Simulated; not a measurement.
The system is PtSe2 (Sudovikovite).

```
Pt Se
1.0
     3.72400    0.00000    0.00000
    -1.86200    3.22508    0.00000
     0.00000    0.00000    5.06200
Pt Se
1 2
Direct
  0.00000 0.00000 0.00000
  0.66667 0.33333 0.75000
  0.33333 0.66667 0.25000
```

Program: an electronic-structure code. Alike in all runs: potentials or basis all-electron LAPW, scalar-relativistic; cell as given.

Task: Order these runs on this cell by their pressure, lowest first.
A. level LDA; spin off; k mesh 8 × 8 × 5; cutoff (eV) 293; smearing fermi-dirac 0.05 eV; basis error allowed 0.002 eV/atom; mesh quality not flagged
B. level PBEsol; spin off; k mesh 8 × 8 × 5; cutoff (eV) 292; smearing fermi-dirac 0.05 eV; basis error allowed 0.002 eV/atom; mesh quality not flagged
C. level PBE; spin off; k mesh 4 × 4 × 2; cutoff (eV) 279; smearing fermi-dirac 0.04 eV; basis error allowed 0.003 eV/atom; mesh quality coarse
D. level r2SCAN; spin off; k mesh 8 × 8 × 5; cutoff (eV) 292; smearing fermi-dirac 0.05 eV; basis error allowed 0.002 eV/atom; mesh quality not flagged
E. level rPW86-PBE+D3(BJ)+ATM; spin collinear, random start; k mesh 8 × 8 × 5; cutoff (eV) 317; smearing cold 0.1 eV; other functionals evaluated on the density PBE, BLYP, LDA; basis error allowed 0.001 eV/atom; mesh quality not flagged

Result: A (-0.4 GPa), B (2.1 GPa), D (4.9 GPa), C (7.0 GPa), E (10.8 GPa).

Caveats: some runs use coarse meshes; pairwise dispersion overbinds metals, which lowers pressure and volume (some runs).

Not every run made on this cell is shown here.

Cost: 5 timed runs behind this (inputs of 3 atoms) needed 8.4 to 46 s of wall time each (median 27 s), on 2 threads of various Arm Neoverse and Intel Xeon processors. For example: PBE single point, 8.4 s; LDA band structure, 27 s; r2SCAN band structure, 32 s. This isn't a like-for-like benchmark. The hosts were shared with other jobs. The program was a development build.
